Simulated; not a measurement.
Here is a calculation.

Contents of input.yaml:

```yaml
crystal:
  lattice:
    - [1.6477431241, -5.4650377251, 0.0]
    - [1.6477431241, 5.4650377251, 0.0]
    - [0.0, 0.0, 4.54363559]
  atoms:
    - { symbol: P, position: [0.90414313, 0.09585687, 0.58881517] }
    - { symbol: P, position: [0.09585687, 0.90414313, 0.41118483] }
    - { symbol: P, position: [0.59585687, 0.40414313, 0.08881517] }
    - { symbol: P, position: [0.40414313, 0.59585687, 0.91118483] }
hamiltonian:
  xc: pbe
  pseudopotentials: { kind: paw }
kpoints:
  mp_grid: { grid: [8, 8, 6] }
scf:
  occupations: { method: fermi_dirac, width: 0.05 }
output:
  forces: true
  stress: true
  eigenvalues: true
relax:
  f_tol: 0.01
  max_steps: 40
  cell: { stress_tol: 0.05, p_target: 5.0 }
```

Potentials or basis: built-in PAW.

Launch:

```sh
$ dft run input.yaml --threads 2 --pin off --max-ram 5632MiB --backend cpu --events-out ev --progress --plain --runs-dir out
```

Q: What does it give for the space group after relaxing (to 0.05 Å)?

A: Cmce (No. 64).

Q: Predict the band gap on the k mesh.

A: None (metal or under the smearing width).

Q: Predict the relaxed volume.

A: 16.87 Å³/atom.

Step by step:
```
step  energy change (eV)  largest force (eV/Å)  volume (Å³)
   1              0.0000                0.3378        81.83
   2              0.0942                0.1314        73.21
   3              0.1960                0.1822        68.07
   4              0.1866                0.1427        67.69
   5              0.1760                0.0538        67.97
   6              0.1855                0.0038        67.64
   7              0.1908                0.0070        67.46
   8              0.1916                0.0072        67.46
```

Caveat: the volume moved by over 15 %; the plane-wave basis is chosen anew once the cell has moved, so the energies of steps on either side of that aren't comparable.

Timing: the PBE cell relaxation behind this (4 atoms in its input) took 32 s of wall time on 2 threads of Arm Neoverse V1, with a peak memory of 0.4 GiB. The host was shared, so the time is rough. The program was a development build.
